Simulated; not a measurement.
**Sensitivity of the gradients in BaH2 to the input**

Cell: an entry of the Crystallography Open Database (COD), its atoms then relaxed with PBE in this cell.

Space group Pnma (No. 62); a = 6.7920, b = 4.1680, c = 7.8580 Å.

```csv
site,Wyckoff,site symmetry,x,y,z
Ba,4c,.m.,0.2606,0.2500,0.8882
H5,4c,.m.,0.0279,0.2500,0.1812
H9,4c,.m.,0.6459,0.2500,0.9282
```

One atom of each set is listed.

Reference run. The numbers come from a DFT calculation (PBE, plane waves and PAW, scalar-relativistic, 420 eV cutoff, Γ-centred 4×7×4 k-points, Fermi–Dirac smearing 0.02 eV).

Question: The input is changed as follows: `hamiltonian.dispersion`: not typed → d3bj; `basis.ecutwfc`: not typed → 700 eV; `hamiltonian.xc`: pbe → pbesol. What happens to V_zz (10²¹ V/m²) and η?

Answer: 

```json
{"site": "Ba", "V_zz reference": "5.16", "η reference": "0.81", "V_zz changed": "5.12", "η changed": "0.82"}
{"site": "H5", "V_zz reference": "-0.026", "η reference": "0.38", "V_zz changed": "-0.026", "η changed": "0.34"}
{"site": "H9", "V_zz reference": "0.056", "η reference": "0.56", "V_zz changed": "0.055", "η changed": "0.58"}
```

The largest change of V_zz is on Ba, from 5.16 to 5.12. In per cent, |V_zz| changes by -1 on Ba (all sites that start above 0.5). The dispersion term itself leaves the density as it is.

On the reference run: Without spin–orbit coupling (the program notes it for Ba) the gradients can shift by some per cent, and by up to a factor of two, as the program warns.

Cost: of two timed runs behind this (inputs of 12 atoms), the shorter took 79 s of wall time and the longer 2 min, on one thread of Arm Neoverse N1. Launch command: `dft run input.yaml --threads 1 --pin off --max-ram 2560MiB --backend cpu --events-out ev --progress --plain --runs-dir out`. The hosts were shared with other jobs. The program was a development build.
